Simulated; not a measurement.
Ta$_{2}$C: how the free axis answers a strain

Ta$_{2}$C, P-3m1, a = 3.095 Å, c = 4.921 Å. The structure is a COD entry; whether it is the stable form wasn't checked. The program: PBEsol, PAW, 420 eV, Γ-centred 18×18×10 mesh on 3 atoms, Gaussian smearing 0.10 eV; no spin polarisation. Series: uniaxial strain along c, with a, b and atoms relaxed; x is the strain in per cent. y is the change of a in per cent of 3.095 Å.

| x (%) | y (%) |
| --- | --- |
| -3.0 | ? |
| -2.0 | 0.47 |
| -1.0 | 0.22 |
| 0.0 | 0.00 |
| 1.0 | -0.23 |
| 2.0 | -0.43 |
| 3.0 | -0.63 |

**Question.** Fit y = c1 x + c2 x² to the other rows, say what c1 measures, and predict the missing y.

**Answer.** Least squares on the rows shown. y = −0.2246 x + 0.004739 x². So −c1 = 0.225 is Poisson's ratio for this pair of axes. At x = -3.0 the fit asked for gives 0.72 %. The run gave 0.73 %, so the fit is 0.01 % too low, within twice the rms miss on the fitted rows (0.006 %).

Spin–orbit coupling is left out, which can shift energies with elements as heavy as these.

Wall times with 3 atoms in the input, where recorded: PBEsol single point, 12 s; PBEsol cell relaxation (6 runs), 3.2 to 4.8 min each. They ran on one thread of Arm Neoverse V1. The times give a sense of scale, and aren't a controlled comparison. The hosts were shared with other jobs. The program was a development build.
